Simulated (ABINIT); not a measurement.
# MgTe (P6_3/mmc) in ABINIT: notebook

Aim: see how the results for MgTe move with the level of theory and the settings. Levels: r2SCAN, TB-mBJ. Tasks: band structure.

Everything below comes from runs of ABINIT 10.8.3 (patched build). Logs are shortened: lines on timing, memory, paths and dates and some standing lists are left out, and cuts for length are marked. The log counts tension as positive stress, the text compression.

## 1. The structure

The structure is hexagonal, space group P6_3/mmc (No. 194). Conventional cell: a = 4.214 Å, b = 4.214 Å, c = 6.862 Å, α = 90.00°, β = 90.00°, γ = 120.00°. Te (site symmetry -6m2) is surrounded by 6 Mg at 2.98 Å. Around Mg (site symmetry -3m) lie 6 Te at 2.98 Å.

The cell comes from a database or a generator and needn't be the stable form of this composition.

## 2. Band structure, r2SCAN

File run.abi:

```
# Datasets: ground state, then fixed potential
ndtset 2

# Pseudopotentials
pp_dirpath "./"
pseudos "Te.GGA_PBE-JTH.xml, Mg.GGA_PBE-JTH.xml"

# Structure
acell 7.9638618848 7.9638618847 12.9675119008
rprim
     1.0000000000     0.0000000000     0.0000000000
    -0.5000000000     0.8660254038     0.0000000000
     0.0000000000     0.0000000000     1.0000000000
ntypat 2
znucl 52 12
natom 4
typat 1 1 2 2
xred
     0.6666666667     0.3333333333     0.7500000000
     0.3333333333     0.6666666667     0.2500000000
     0.0000000000     0.0000000000     0.0000000000
     0.0000000000     0.0000000000     0.5000000000

# Plane-wave basis
ecut 23.0
pawecutdg 45.0

# Exchange and correlation
ixc -497498
usekden 1
pawxcdev 0

# Bands and occupations
occopt 3
tsmear 0.05 eV

# SCF cycle
nstep 100

# Output
iomode 3
prtwf 0
prteig 0
prtebands 0
enunit 1
prtden1 1
prtkden1 1

# Dataset 1
kptopt1 1
ngkpt1 7 7 4
nshiftk1 1
shiftk1 0.0 0.0 0.0
nband1 20
tolvrs1 1.0e-7

# Dataset 2: bands along G-M-K-G-A-L-H-A
iscf2 -2
getden2 1
getkden2 1
nband2 26
nbdbuf2 4
tolwfr2 1.0e-11
kptopt2 -7
ndivsm2 5
prteig2 1
kptbounds2
     0.0000000000     0.0000000000     0.0000000000
     0.5000000000     0.0000000000     0.0000000000
     0.3333333333     0.3333333333     0.0000000000
     0.0000000000     0.0000000000     0.0000000000
     0.0000000000     0.0000000000     0.5000000000
     0.5000000000     0.0000000000     0.5000000000
     0.3333333333     0.3333333333     0.5000000000
     0.0000000000     0.0000000000     0.5000000000
```

Potentials or basis: JTH PAW PBE v2.0.

Started as:

```
$ abinit run.abi > log 2>&1
```

run.abo:

```text
.Version 10.8.3 of ABINIT
 DATASET    1 : space group P6_3/m m c (#194); Bravais hP (primitive hexag.)
================================================================================
 Values of the parameters that define the memory need for DATASET  1.
     intxc =       0    ionmov =       0      iscf =      17    lmnmax =       8
     lnmax =       4     mgfft =      60  mpssoang =       2    mqgrid =    3916
     natom =       4  nloc_mem =       2    nspden =       1   nspinor =       1
    nsppol =       1      nsym =      24    n1xccc =       1    ntypat =       2
    occopt =       3   xclevel =       2
       mpw =        3785          nfft =       77760          nkpt =          24
 PAW method is used; the additional fine FFT grid is defined by:
   mgfftf=        80    nfftf =    200000
================================================================================
================================================================================

 DATASET    2 : space group P6_3/m m c (#194); Bravais hP (primitive hexag.)
================================================================================
 Values of the parameters that define the memory need for DATASET  2.
     intxc =       0    ionmov =       0      iscf =      -2    lmnmax =       8
     lnmax =       4     mgfft =      60  mpssoang =       2    mqgrid =    3916
     natom =       4  nloc_mem =       2    nspden =       1   nspinor =       1
    nsppol =       1      nsym =      24    n1xccc =       1    ntypat =       2
    occopt =       3   xclevel =       2
       mpw =        3781          nfft =       77760          nkpt =          56
 PAW method is used; the additional fine FFT grid is defined by:
   mgfftf=        80    nfftf =    200000
================================================================================
================================================================================

--------------------------------------------------------------------------------
------------- Echo of variables that govern the present computation ------------
--------------------------------------------------------------------------------
 -outvars: echo values of preprocessed input variables --------
            acell      7.9638618848E+00  7.9638618847E+00  1.2967511901E+01 Bohr
              amu      1.27600000E+02  2.43050000E+01
             ecut      2.30000000E+01 Hartree
           enunit           1
           getden1          0
           getden2          1
          getkden1          0
          getkden2          1
             iscf1         17
[... 925 lines left out ...]

 ----iterations are completed or convergence reached----

 Mean square residual over all n,k,spin=   54.914E-13; max=  99.730E-13
 reduced coordinates (array xred) for    4 atoms
       0.666666666667      0.333333333333      0.750000000000
       0.333333333333      0.666666666667      0.250000000000
       0.000000000000      0.000000000000     -0.000000000000
       0.000000000000      0.000000000000      0.500000000000

 cartesian coordinates (angstrom) at end:
    1      2.10714710868689     1.21656195042401     5.14658383152110
    2      0.00000000001764     2.43312390084802     1.71552794384037
    3      0.00000000000000     0.00000000000000    -0.00000000000000
    4      0.00000000000000     0.00000000000000     3.43105588768073
 length scales=  7.963861884800  7.963861884700 12.967511900800 bohr
              =  4.214294217356  4.214294217303  6.862111775361 angstroms
 Eigenvalues (   eV  ) for nkpt=  56  k points:
 kpt#   1, nband= 26, wtk=  1.00000, kpt=  0.0000  0.0000  0.0000 (reduced coord)
 -82.34650  -82.34622  -47.45044  -47.45044  -47.44978  -47.44978  -47.44941  -47.44244
 -15.09608  -13.91165   -8.17047   -3.85480   -3.85480   -3.40241   -3.40241   -3.25491
  -0.54080    0.28749    2.44323    2.64464    2.64464    3.71279    3.71279    4.17697
   4.17700    4.44229
 kpt#   2, nband= 26, wtk=  1.00000, kpt=  0.0556  0.0000  0.0000 (reduced coord)
 -82.34650  -82.34622  -47.45046  -47.45044  -47.44980  -47.44979  -47.44940  -47.44243
 -15.07192  -13.89745   -8.13805   -4.08301   -3.93449   -3.60688   -3.38675   -3.27258
  -0.29811    0.47798    2.15318    2.71921    2.92627    3.50970    3.52572    3.74739
   3.84239    4.58742
 kpt#   3, nband= 26, wtk=  1.00000, kpt=  0.1111  0.0000  0.0000 (reduced coord)
 -82.34650  -82.34622  -47.45053  -47.45046  -47.44986  -47.44980  -47.44939  -47.44243
 -15.00044  -13.85648   -8.04121   -4.64299   -4.11924   -4.07401   -3.38224   -3.32953
   0.21144    0.89028    1.85082    2.63805    2.95312    3.14951    3.26906    3.39791
   4.20791    4.41072
 kpt#   4, nband= 26, wtk=  1.00000, kpt=  0.1667  0.0000  0.0000 (reduced coord)
 -82.34650  -82.34621  -47.45064  -47.45049  -47.44996  -47.44983  -47.44937  -47.44241
[... 249 lines left out ...]
 -82.34635  -82.34635  -47.45019  -47.45019  -47.45013  -47.45013  -47.44591  -47.44591
 -14.52026  -14.52026   -6.20132   -6.20132   -4.14139   -4.14139   -3.76745   -3.76745
   0.78483    0.78483    1.93835    1.93835    2.65824    2.65824    4.12680    4.12680
   5.96244    5.96262
 kpt#  55, nband= 26, wtk=  1.00000, kpt=  0.0303  0.0303  0.5000 (reduced coord)
 -82.34636  -82.34636  -47.45013  -47.45013  -47.45011  -47.45011  -47.44592  -47.44592
 -14.57494  -14.57494   -6.19687   -6.19687   -3.77463   -3.77463   -3.65802   -3.65802
   0.51242    0.51242    2.15299    2.15299    2.37597    2.37597    4.02375    4.02375
   6.29493    6.29501
 kpt#  56, nband= 26, wtk=  1.00000, kpt=  0.0000  0.0000  0.5000 (reduced coord)
 -82.34636  -82.34636  -47.45011  -47.45011  -47.45011  -47.45011  -47.44592  -47.44592
 -14.59349  -14.59349   -6.19871   -6.19871   -3.62130   -3.62130   -3.62130   -3.62130
   0.36970    0.36970    2.28931    2.28931    2.28931    2.28931    3.90211    3.90211
   6.49164    6.49324

== END DATASET(S) ==============================================================
================================================================================

 -outvars: echo values of variables after computation  --------
            acell      7.9638618848E+00  7.9638618847E+00  1.2967511901E+01 Bohr
           etotal1    -9.7753680087E+01
            fcart1     1.3524319041E-28  7.8082692386E-29 -0.0000000000E+00
                      -1.3524319041E-28 -7.8082692386E-29 -0.0000000000E+00
                      -0.0000000000E+00 -0.0000000000E+00 -0.0000000000E+00
                      -0.0000000000E+00 -0.0000000000E+00 -0.0000000000E+00
            rprim      1.0000000000E+00  0.0000000000E+00  0.0000000000E+00
                      -5.0000000000E-01  8.6602540380E-01  0.0000000000E+00
                       0.0000000000E+00  0.0000000000E+00  1.0000000000E+00
           strten1     2.1779519392E-07  2.1779502765E-07 -1.1913894263E-06
                       0.0000000000E+00  0.0000000000E+00 -1.1136806281E-13
           xangst      2.1071471087E+00  1.2165619504E+00  5.1465838315E+00
                       1.7639165954E-11  2.4331239008E+00  1.7155279438E+00
                       0.0000000000E+00  0.0000000000E+00 -2.8569279340E-16
                       0.0000000000E+00  0.0000000000E+00  3.4310558877E+00
             xred      6.6666666667E-01  3.3333333333E-01  7.5000000000E-01
                       3.3333333333E-01  6.6666666667E-01  2.5000000000E-01
                       0.0000000000E+00  0.0000000000E+00 -4.1633363423E-17
                       0.0000000000E+00  0.0000000000E+00  5.0000000000E-01
 Calculation completed.
```

Wall time 14 min (1 thread of Arm Neoverse N1, shared host); peak memory 0.26 GiB.

Results:

```yaml
Free_energy: -2660.0131 eV
Pressure: 0.0 GPa
Band_gap_on_the_k_mesh: 1.59 eV, indirect (least direct gap 2.71 eV)
Band_gap_along_the_path: 1.38 eV, indirect (least direct gap 2.71 eV)
Valence_electrons_inside_the_program's_atomic_spheres: Te 3.22; Mg 8.15
```

Levels at the corners of the path, in eV from the valence-band top:
| point | band 14 | band 15 | band 16 | band 17 | band 18 | band 19 |
| --- | --- | --- | --- | --- | --- | --- |
| Γ | -0.15 | -0.15 | 0.00 | 2.71 | 3.54 | 5.70 |
| M | -1.91 | -1.87 | -0.61 | 2.73 | 2.93 | 3.86 |
| K | -2.84 | -2.21 | -2.21 | 1.38 | 6.35 | 6.69 |
| Γ | -0.15 | -0.15 | 0.00 | 2.71 | 3.54 | 5.70 |
| A | -0.37 | -0.37 | -0.37 | 3.62 | 3.62 | 5.54 |
| L | -1.51 | -1.37 | -1.37 | 2.67 | 2.67 | 4.10 |
| H | -3.66 | -0.74 | -0.74 | 3.98 | 3.98 | 4.00 |
| A | -0.37 | -0.37 | -0.37 | 3.62 | 3.62 | 5.54 |

Caveat: the PAW data sets were made with another functional, which shifts forces and pressure a little; spin-orbit coupling is left out, which moves the levels of the heavy elements; the mesh misses the band edges, which the band path finds closer together.

## 3. Band structure, TB-mBJ

Edit run.abi of step 2 so:

```diff
@@ -5,3 +5,3 @@
 pp_dirpath "./"
-pseudos "Te.GGA_PBE-JTH.xml, Mg.GGA_PBE-JTH.xml"
+pseudos "Te.LDA_PW-JTH.xml, Mg.LDA_PW-JTH.xml"
 
@@ -28,3 +28,3 @@
 # Exchange and correlation
-ixc -497498
+ixc -208012
 usekden 1
@@ -38,2 +38,5 @@
 nstep 100
+diemix 0.3
+optforces 0
+optstress 0
 
@@ -50,3 +53,3 @@
 kptopt1 1
-ngkpt1 7 7 4
+ngkpt1 6 6 3
 nshiftk1 1
```

Potentials or basis: JTH PAW LDA v2.0.

Started as:

```
$ abinit run.abi > log 2>&1
```

Wall time 20 min (1 thread of Arm Neoverse N1, shared host); peak memory 0.27 GiB.

It converged, with:

```yaml
Band_gap_on_the_k_mesh: 1.65 eV, indirect (least direct gap 2.80 eV)
Band_gap_along_the_path: 1.65 eV, indirect (least direct gap 2.80 eV)
Valence_electrons_inside_the_program's_atomic_spheres: Te 3.26; Mg 8.14
```

Levels at the corners of the path, in eV from the valence-band top:
| point | band 14 | band 15 | band 16 | band 17 | band 18 | band 19 |
| --- | --- | --- | --- | --- | --- | --- |
| Γ | -0.14 | -0.14 | 0.00 | 2.80 | 3.61 | 5.69 |
| M | -1.76 | -1.68 | -0.56 | 2.91 | 3.05 | 3.94 |
| K | -2.61 | -2.03 | -2.03 | 1.65 | 6.29 | 6.64 |
| Γ | -0.14 | -0.14 | 0.00 | 2.80 | 3.61 | 5.69 |
| A | -0.34 | -0.34 | -0.34 | 3.70 | 3.70 | 5.60 |
| L | -1.39 | -1.26 | -1.26 | 2.83 | 2.83 | 4.20 |
| H | -3.38 | -0.68 | -0.68 | 4.07 | 4.07 | 4.12 |
| A | -0.34 | -0.34 | -0.34 | 3.70 | 3.70 | 5.60 |

Caveat: the constant c of TB-mBJ comes from the pseudo density here, which moves gaps by up to 0.3 eV between sets of potentials; the PAW data sets were made with another functional, which shifts forces and pressure a little; spin-orbit coupling is left out, which moves the levels of the heavy elements.
